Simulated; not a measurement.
WN2 under changes of volume

One of the cells (13.180 Å³/atom); the others are scaled copies at fixed shape and fractional positions:

```xyz
3
Lattice="1.4450 0.8343 5.4667 -1.4450 0.8343 5.4667 0.0000 -1.6685 5.4667" Properties=species:S:1:pos:R:3 pbc="T T T"
W     0.0000    0.0000    0.0000
N     0.0000    0.0000   13.4972
N     0.0000    0.0000    2.9028
```

```yaml
Program: an electronic-structure code
Functional: PBEsol
Potentials_or_basis: all-electron LAPW, scalar-relativistic
Cutoff: 392 eV (chosen from the basis error)
Basis_error_allowed: 0.002 eV/atom
k_mesh: 11 × 11 × 11
Occupations: fermi-dirac, width 0.05 eV
Spin: no spin polarisation
```

```csv
volume (Å³/atom),energy over the lowest point (meV/atom),pressure (GPa),largest force (eV/Å)
12.390,0.00,-18.1,0.507
12.653,31.77,-20.5,0.410
12.917,67.40,-22.8,0.323
13.180,106.51,-24.7,0.244
13.444,148.71,-26.5,0.171
13.708,193.63,-28.0,0.102
13.971,?,?,?
```

Problem. What does the run at 13.971 Å³/atom give?

Solution. Energy over the lowest point 240.95 meV/atom; pressure -29.4 GPa; largest force 0.037 eV/Å.

Worked out: A Birch-Murnaghan fit of order 3 (a polynomial in V^(-2/3)) to the other rows has no minimum within the range. It gives 240.76 meV/atom at 13.971 Å³/atom, against the run's 240.95, and -dE/dV = -29.4 GPa, against -29.4.

Energies are extrapolated to zero smearing.

The runs don't all hold the same shells in valence.

Cost: 7 timed runs behind this (PBEsol single point; inputs of 3 atoms) needed 54 to 68 s of wall time each (median 60 s), on 2 threads of Intel Xeon at 2.5 GHz (Skylake/Cascade Lake). Launch command: `dft run input.yaml --threads 2 --pin off --max-ram 6144MiB --backend cpu --events-out ev --progress --plain --runs-dir out`. The hosts were shared, and the program was a development build.
